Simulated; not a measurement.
MgAl₂C₂ (P-3m1) from a database of computed structures, relaxed with r2SCAN, was run in a PAW code under altered settings. All numbers are computed, without spin polarisation but where a row says otherwise.

```xyz
5
Lattice="3.3727 0.0000 0.0000 -1.6864 2.9209 0.0000 0.0000 0.0000 5.7842" Properties=species:S:1:pos:R:3 pbc="T T T"
Mg    0.0000    0.0000    0.0000
Al    1.6864    0.9736    2.0276
Al    0.0000    1.9473    3.7566
C     0.0000    1.9473    1.5637
C     1.6864    0.9736    4.2205
```

The base run's other keys:
```yaml
kpoints:
  mp_grid: { grid: [6, 6, 4] }
hamiltonian:
  xc: pbe
scf:
  occupations: { method: fixed }
  n_extra_bands: 5
```

It takes 6 iterations with 1135 plane waves at 420 eV and 24 k points, and leaves a mean stress of +2.70 GPa. The gap over this mesh is 1.861 eV. It ran on 4 threads of Intel(R) Xeon(R) Processor @ 2.50GHz (Skylake/Cascade Lake) (shared host).

Outcomes, with energy and stress as changes against the base:

| setting | outcome | ΔF (meV/atom) | Δ mean stress (GPa) | gap on the mesh (eV) | iterations | wall time |
| --- | --- | --- | --- | --- | --- | --- |
| basis.ecutrho_ratio: 12 | converged | 0.0 | 0.00 | 1.861 | 6 | 2.2 s |
| scf.mixing.beta: 0.05 | converged | 0.0 | 0.00 | 1.861 | 7 | 1.8 s |
| scf.mixing.ndim: 30 | converged | 0.0 | 0.00 | 1.861 | 6 | 1.7 s |
| scf.occupations: gaussian 0.5 | converged | 0.0 | 0.00 | 1.861 | 6 | 1.7 s |
| kpoints.mp_grid.grid: [8, 8, 1] | converged | -53 | -0.01 | 2.049 | 6 | 1.7 s |
| kpoints.mp_grid.grid: [3, 3, 3] | converged | +75 | -0.22 | 2.518 | 6 | 1.4 s |
| scf.eigensolver.kind: dense | cut off | – | – | – | 5 | 66 s |
| scf.occupations: cold 0.05 | converged | 0.0 | 0.00 | 1.861 | 6 | 2.3 s |
| basis.xc_grid: 1 | converged | 0.0 | 0.00 | 1.861 | 6 | 2.1 s |
| scf.occupations: gaussian 0.001 | converged | 0.0 | 0.00 | 1.861 | 6 | 2.3 s |
| scf.n_extra_bands: 0 | converged | 0.0 | 0.00 | 1.861 | 6 | 2.1 s |
| scf.n_bands: 12 | refused | – | – | – | – | 0.07 s |

A dash marks a value that wasn't obtained or can't be compared. «Cut off» means the job's short time limit, which needn't be the setting's fault. Stress is positive in compression. The base took 1.6 s.

- kpoints.mp_grid.grid: [8, 8, 1]. The free energy moves by -53 meV an atom, the mean stress by -0.01 GPa (single components by up to 6.2) and the gap on the mesh by +0.188 eV (to 2.049). The gap changes mostly because other points are sampled; a mesh that misses a band edge overestimates it. The mesh is too coarse.
- kpoints.mp_grid.grid: [3, 3, 3]. The free energy moves by +75 meV an atom, the mean stress by -0.22 GPa (single components by up to 2.0) and the gap on the mesh by +0.658 eV (to 2.518). The gap changes mostly because other points are sampled; a mesh that misses a band edge overestimates it. The mesh is too coarse.
- scf.eigensolver.kind: dense. It was cut off at its time limit, after 5 iterations (the base needs 6).
- scf.n_bands: 12. The program doesn't start. Error: YAML parse error: line 19 column 3: unknown field `n_bands`, expected one of max_iter, algorithm, n_extra_bands, self_checks, convergence, lower_state_search, omitted_lower_state_checks, lower_solution_reach, mixing, occupations, eigensolver, initial_density, exx

Within 1 meV an atom, 0.1 GPa and 0.005 eV of the base stay: basis.ecutrho_ratio: 12; scf.mixing.beta: 0.05; scf.mixing.ndim: 30; scf.occupations: gaussian 0.5; scf.occupations: cold 0.05; basis.xc_grid: 1; scf.occupations: gaussian 0.001; scf.n_extra_bands: 0.
